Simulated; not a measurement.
Input and command of a calculation (plane waves; scalar-relativistic PAW potentials unless the input names others):

```yaml
crystal:
  lattice:
    - [3.1431208285, 0.0, 0.0]
    - [0.0, 6.5400926057, 0.0]
    - [0.0, 0.0, 26.7645412968]
  atoms:
    - { symbol: Mo, position: [0.5, 0.871024668, 0.2826020722] }
    - { symbol: S, position: [0.0, 0.6081723758, 0.2941411749] }
    - { symbol: S, position: [0.0, 0.069010194, 0.3263087024] }
    - { symbol: Mo, position: [0.0, 0.7618380352, 0.3766223488] }
    - { symbol: S, position: [0.5, 0.495206664, 0.393648051] }
    - { symbol: S, position: [0.5, 0.9510443658, 0.4252505036] }
    - { symbol: Mo, position: [0.5, 0.6472704159, 0.4748449615] }
    - { symbol: S, position: [0.0, 0.3804796735, 0.4922610537] }
    - { symbol: S, position: [0.0, 0.8400250883, 0.5230763144] }
    - { symbol: Mo, position: [0.0, 0.5375343873, 0.5729913394] }
    - { symbol: S, position: [0.5, 0.2712355917, 0.5916630734] }
    - { symbol: S, position: [0.5, 0.7347087936, 0.6204555433] }
    - { symbol: Mo, position: [0.5, 0.4351696081, 0.6711978934] }
    - { symbol: S, position: [0.0, 0.1859169409, 0.6975843382] }
    - { symbol: S, position: [0.0, 0.6291423315, 0.7176185918] }
basis:
  ecutwfc: 420
kpoints:
  mp_grid: { grid: [8, 4, 1] }
hamiltonian:
  xc: pbesol
scf:
  max_iter: 60
output:
  forces: true
  eigenvalues: true
efield:
  axis: 3
  dipole_correction: true
  ramp_width: 0.04
```

```bash
dft run input.yaml --threads 2 --pin off --max-ram 5120MiB --backend cpu --events-out ev --progress --plain --runs-dir out
```

Task: Will this input run?

Result: The program refuses it, because of no occupation method (scf.occupations: {"method": "gaussian", "width": 0.05} → not typed). With the sound run's settings it is accepted.

Abridged log:
```
Error: YAML parse error: `scf.occupations.method` is required: fixed only where the cell keeps a band gap throughout the run, explicit beside scf.occupations.values (under evaluate: without them), else a smearing such as fermi_dirac (scf.occupations.width is optional; its entry in the input reference gives the default)
```